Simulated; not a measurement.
**GaAs under changes of volume**

One of the cells (19.367 Å³/atom); the others are scaled copies at fixed shape and fractional positions:

```
As Ga
1.0
    -2.47805    2.63170    1.48483
     2.47805   -2.63170    1.48483
     2.47805    2.63170   -1.48483
As Ga
1 1
Cartesian
  0.0000 0.0000 2.8284
  0.0000 2.6317 0.3031
```

Measurements of this composition are mostly on another form, of space group No. 216.

```yaml
Program: an electronic-structure code
Functional: PBEsol
Potentials_or_basis: all-electron LAPW, scalar-relativistic
Cutoff: 253 eV (chosen from the basis error)
Basis_error_allowed: 0.001 eV/atom
k_mesh: 10 × 10 × 10
Occupations: fermi-dirac, width 0.05 eV
Spin: no spin polarisation
```

```tsv
volume (Å³/atom)	energy over the lowest point (meV/atom)	pressure (GPa)	largest force (eV/Å)
18.205	0.00	0.4	0.012
18.592	1.04	-1.2	0.016
18.979	5.57	-2.5	0.019
19.367	?	?	?
19.754	23.74	-4.9	0.023
20.141	36.77	-5.9	0.025
20.529	52.04	-6.7	0.027
```

Q: What does the run at 19.367 Å³/atom give?

A: Energy over the lowest point 13.23 meV/atom; pressure -3.8 GPa; largest force 0.021 eV/Å.

Worked out: A Birch-Murnaghan fit of order 3 (a polynomial in V^(-2/3)) to the other rows has its minimum at 18.29 Å³/atom with B0 = V·E''(V) = 75 GPa and B' = 4.3 at fixed shape and positions, which overstates the stiffness. It gives 13.27 meV/atom at 19.367 Å³/atom, against the run's 13.23, and -dE/dV = -3.8 GPa, against -3.8.

Energies are extrapolated to zero smearing.

Cost: 7 timed runs behind this (PBEsol single point; inputs of 2 atoms) took 1.8 to 1.9 min of wall time each (median 1.9 min), on one thread of Arm Neoverse N1. Launch command: `dft run input.yaml --threads 1 --pin off --max-ram 3072MiB --backend cpu --events-out ev --progress --plain --runs-dir out`. The hosts were shared, and the program was a development build.
